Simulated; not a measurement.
Input and command of a calculation (plane waves; scalar-relativistic PAW potentials unless the input names others):

```yaml
crystal:
  lattice:
    - [5.755338447, 0.0, 0.0]
    - [-2.8776692235, 4.9842693025, 0.0]
    - [0.0, 0.0, 4.6541380974]
  atoms:
    - { symbol: Ti, position: [0.8302113742, 0.1697886258, 0.25], spin: 2.0 }
    - { symbol: Ti, position: [0.6604227485, 0.8302113742, 0.75] }
    - { symbol: Ti, position: [0.8302113742, 0.6604227485, 0.25] }
    - { symbol: Ti, position: [0.1697886258, 0.8302113742, 0.75] }
    - { symbol: Ti, position: [0.3395772515, 0.1697886258, 0.25] }
    - { symbol: Ti, position: [0.1697886258, 0.3395772515, 0.75] }
    - { symbol: Al, position: [0.3333333333, 0.6666666667, 0.25] }
    - { symbol: Al, position: [0.6666666667, 0.3333333333, 0.75] }
basis:
  ecutwfc: 420
kpoints:
  mp_grid: { grid: [6, 6, 8] }
hamiltonian:
  xc: pbe
scf:
  occupations: { method: gaussian, width: 0.15 }
  max_iter: 100
output:
  forces: true
  eigenvalues: true
  stress: true
```

```bash
dft run input.yaml --threads 2 --pin off --max-ram 5120MiB --backend cpu --events-out ev --progress --plain --runs-dir out
```

Will this input run?

The program refuses it, because of a moment without spin polarisation (crystal.atoms[0].spin: not typed → 2.0). Without that key it is accepted.

Abridged log:
```
Error: inconsistent input (magnetization.spin_polarized): false but per-atom `spin:`, `per_species`, `initial_magnetization`, `magnetic_field`, or `spin_locking` is set
```